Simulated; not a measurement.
Write the native input for the program that does the following.

| Item | Value |
| --- | --- |
| Task | single point |
| Functional | PBE |
| Potentials or basis | built-in PAW |
| Cutoff | 420 eV (not typed: the program's choice for these potentials) |
| k mesh | 3 × 3 × 3 |
| Occupations | fermi-dirac, width 0.05 eV |
| Spin | no spin polarisation |

TlBiSe2:

```
CELL_PARAMETERS angstrom
2.14116 1.23620 7.58498
-2.14116 1.23620 7.58498
0.00000 -2.47240 7.58498
ATOMIC_POSITIONS crystal
Bi 0.00000 0.00000 0.00000
Tl 0.50000 0.50000 0.50000
Se 0.26120 0.26120 0.26120
Se 0.73880 0.73880 0.73880
```

The cell comes from a database or a generator and needn't be the stable form of this composition.

These files were run (other wordings do the same):

input.yaml

```yaml
crystal:
  lattice:
    - [2.1411642013, 1.236201728, 7.58498069]
    - [-2.1411642013, 1.236201728, 7.58498069]
    - [0.0, -2.472403456, 7.58498069]
  atoms:
    - { symbol: Bi, position: [0.0, 0.0, 0.0] }
    - { symbol: Tl, position: [0.5, 0.5, 0.5] }
    - { symbol: Se, position: [0.26119637, 0.26119637, 0.26119637] }
    - { symbol: Se, position: [0.73880363, 0.73880363, 0.73880363] }
hamiltonian:
  xc: pbe
  pseudopotentials: { kind: paw }
kpoints:
  mp_grid: { grid: [3, 3, 3] }
scf:
  occupations: { method: fermi_dirac, width: 0.05 }
output:
  forces: true
  stress: true
  eigenvalues: true
  write_density: true
  write_potential: true
  elf: true
  volumetric_format: npy
```

Potentials or basis: built-in PAW.

Run with:

```bash
$ dft run input.yaml --threads 2 --pin off --max-ram 5120MiB --backend cpu --events-out ev --progress --plain --runs-dir out
```

Results of the run:

- Pressure: 0.7 GPa
- Largest force: 0.056 eV/Å
- Band gap on the k mesh: 0.22 eV, direct

Caveat: the k mesh is coarse (spacing up to 0.57 Å⁻¹), so the values aren't converged; odd divisions of the mesh miss points on the zone boundary, where band edges often lie, so the gap on the mesh can be too wide; spin-orbit coupling is left out, which as a rule narrows the gap of such compounds by several tenths of an eV.

Wall time 1.2 s on 2 threads of AMD EPYC 7B13 (Zen 3), on a shared host, peak memory 0.43 GiB.
